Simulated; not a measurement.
LuHO2 with scf.algorithm changed

Level of theory: PBE, no spin polarisation, scalar-relativistic; plane waves to 420 eV (PAW set soft_2), k-mesh 2×2×2. These are the settings of the reference run.

Cell:

```
cell
1.0
     6.7579    0.0000    0.0000
     0.0000    6.7579    0.0000
     0.0000    0.0000    6.7579
H Lu O
6 6 12
Direct
  0.6003 0.4389 0.0584
  0.8653 0.8724 0.6058
  0.3217 0.0706 0.5889
  0.1177 0.1627 0.3716
  0.5760 0.3202 0.6101
  0.7423 0.1119 0.8427
  0.3686 0.7408 0.1870
  0.8236 0.6666 0.9498
  0.6866 0.0931 0.2519
  0.2371 0.6628 0.7304
  0.1305 0.1362 0.9738
  0.8916 0.5150 0.4019
  0.3853 0.0600 0.1788
  0.0538 0.4247 0.8375
  0.6897 0.2789 0.5330
  0.2099 0.5945 0.4161
  0.8060 0.0287 0.9416
  0.8878 0.7358 0.6421
  0.7088 0.7696 0.2619
  0.4905 0.6103 0.9140
  0.1128 0.8013 0.0117
  0.0091 0.2114 0.2913
  0.2638 0.0031 0.7012
  0.7262 0.3943 0.1228
```

The reference run of this cell is solved again as a single point with these keys changed:

| key | reference run | changed run |
| --- | --- | --- |
| scf.algorithm | not typed | density_mixing |

Problem. How far do the results move?

Solution. 

```
                                    quantity  reference run  changed run
energy, changed less reference (meV an atom)              0          0.0
                              pressure (GPa)            0.0          0.0
                        largest force (eV/Å)           0.28         0.28
                        gap on the mesh (eV)           2.96         2.96
```

The results hardly move, so this setting matters little here, or the typed value is the one that the program takes anyway. It took 11 iterations.

Caveats: a single point, atoms not relaxed again; semilocal functionals make gaps too small and can close them.

Cost: 4 timed runs behind this (inputs of 8 to 24 atoms) took 4.4 to 90 s of wall time each, on 8 threads of Arm Neoverse V1. Among them: PBE single point (24 atoms), 47 s; PBE cell relaxation (2 runs, 8 to 24 atoms), 49 to 90 s each. Launch command: `dft run input.yaml --threads 8 --pin off --max-ram 14336MiB --backend cpu --events-out ev --progress --plain --runs-dir out`. The times give a sense of scale, and aren't a controlled comparison. The hosts were shared, and the program was a development build.
